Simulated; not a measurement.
# Band alignment of van der Waals layers

Plane-wave DFT, PBE (D3 dispersion in the geometry where needed), scalar-relativistic PAW potentials, cutoff 420 eV, no spin-orbit coupling; no spin polarisation. Each layer was relaxed alone in vacuum; layers built from a prototype may never have been made or may have a lower form. Levels count down from the vacuum level.

```tsv
layer	valence top (eV)	conduction bottom (eV)
P (Pmna as a slab)	4.92	4.19
SnO₂ (P-3m1 as a slab, built from a prototype)	8.35	5.67
PtSe₂ (P-3m1 as a slab)	5.65	4.29
NiO₂ (P-3m1 as a slab)	8.11	6.79
```

**Question.** Line the vacuum levels up. What type is each pair, where do electrons and holes collect, and what gap is left across the pair?

**Answer.**
| pair | type | electrons | holes | highest valence top to lowest conduction bottom (eV) |
| --- | --- | --- | --- | --- |
| P / SnO₂ | III (broken) | SnO₂ | P | -0.75 |
| P / PtSe₂ | II (staggered), close call | PtSe₂ | P | 0.63 |
| P / NiO₂ | III (broken) | NiO₂ | P | -1.87 |
| SnO₂ / PtSe₂ | III (broken), close call | SnO₂ | PtSe₂ | -0.02 |
| SnO₂ / NiO₂ | I (straddling) | NiO₂ | NiO₂ | 1.32 |
| PtSe₂ / NiO₂ | III (broken) | NiO₂ | PtSe₂ | -1.14 |

Electrons fall to the conduction band that lies deepest under vacuum, holes rise to the shallowest valence band. Type II parts the carriers (detectors, tunnel transistors once the gap left is small), type I gathers them (emitters), and in type III charge moves over until a dipole builds up, so the rule fails there. It holds best for weak coupling; no stack was computed, and quasiparticle corrections widen the gap of a free layer by about 1 eV or more. That can turn type III into II. A close call has an offset or a gap across the pair under 0.1 eV in size, or puts a carrier in the layer whose edges move out most (as a rule the one with the wider gap) by a margin that the corrections can undo; such pairs can change type.

Spin-orbit coupling, left out, can lift the valence top by a tenth of an eV or more in selenides, tellurides and layers of other heavy elements.

Cost: about 4.6 core-minutes for the runs cited, on Intel Xeon Processor @ 2.70GHz, Arm Neoverse V1, Arm Neoverse V2 and other processors (shared hosts).